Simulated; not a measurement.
## InAs: a vibration from a frozen displacement

These are results of DFT PBE, scalar-relativistic, plane waves, PAW, not measurements. The runs took a 420 eV cutoff, a Γ-centred 16×16×16 mesh and Gaussian smearing (0.15 eV). No spin polarisation. Energies are free energies at this smearing, counted from the undisturbed cell; pressure is positive in compression.

The undisturbed cell (relaxed at this level):

```
CELL_PARAMETERS angstrom
0.00000 3.09338 3.09338
3.09338 0.00000 3.09338
3.09338 3.09338 0.00000
ATOMIC_POSITIONS crystal
In 0.00000 0.00000 0.00000
As 0.75000 0.75000 0.75000
```

Every As atom is moved by x along the Cartesian unit vector (0.577, 0.577, 0.577); the cell and all other atoms stay fixed. The cell's volume is 59.20 Å³; the moved atoms weigh 74.922 u together and the others 114.818 u.

```csv
x (Å),ΔE (meV/cell),total force on the moved atoms along the move (eV/Å),pressure (GPa)
-0.1000,29.78,0.5634,0.1490
-0.0750,17.21,0.4405,0.0827
-0.0500,7.85,0.3059,0.0328
-0.0250,2.02,0.1592,0.0014
0.0000,0.00,0.0000,-0.0095
0.0250,2.13,-0.1727,0.0022
0.0500,8.75,-0.3596,0.0386
0.0750,20.23,-0.5614,0.1024
0.0875,27.91,-0.6679,0.1452
0.1000,36.95,-0.7786,0.1959
```

Question: What frequency belongs to this motion?

Answer: The force constant is k = −dF/dx = 6.637 eV/Å², from the parabola through x = -0.0250, 0 and 0.0250. In every cell the moved atoms swing against the rest, so the mass is μ = m₁m₂/(m₁ + m₂) = 45.338 u, and ν̃ = 521.5 cm⁻¹ × √(|k|/μ) = 200 cm⁻¹. To first order in x, and within 1 %, the force on every atom lies along the move and, within each of the two groups, in proportion to the atom's mass, so this is itself a mode at the zone centre of this cell.

Question: How far does the harmonic law reach?

Answer: At x = -0.100 Å, kx²/2 = 33.19 meV against the computed 29.78 meV (-10.3 %): the well softens in this direction at large amplitude.

In a metal these slopes depend on the k mesh and the smearing.

Cost: 10 of the runs behind this (PBE single point; inputs of 2 atoms) took 6.9 to 14 s of wall time each (median 13 s), on one thread of AMD EPYC 9R45 (Zen 5). Launch command: `dft run input.yaml --threads 1 --pin off --max-ram 2560MiB --backend cpu --events-out ev --progress --plain --runs-dir out`. The hosts were shared, and the program was a development build.
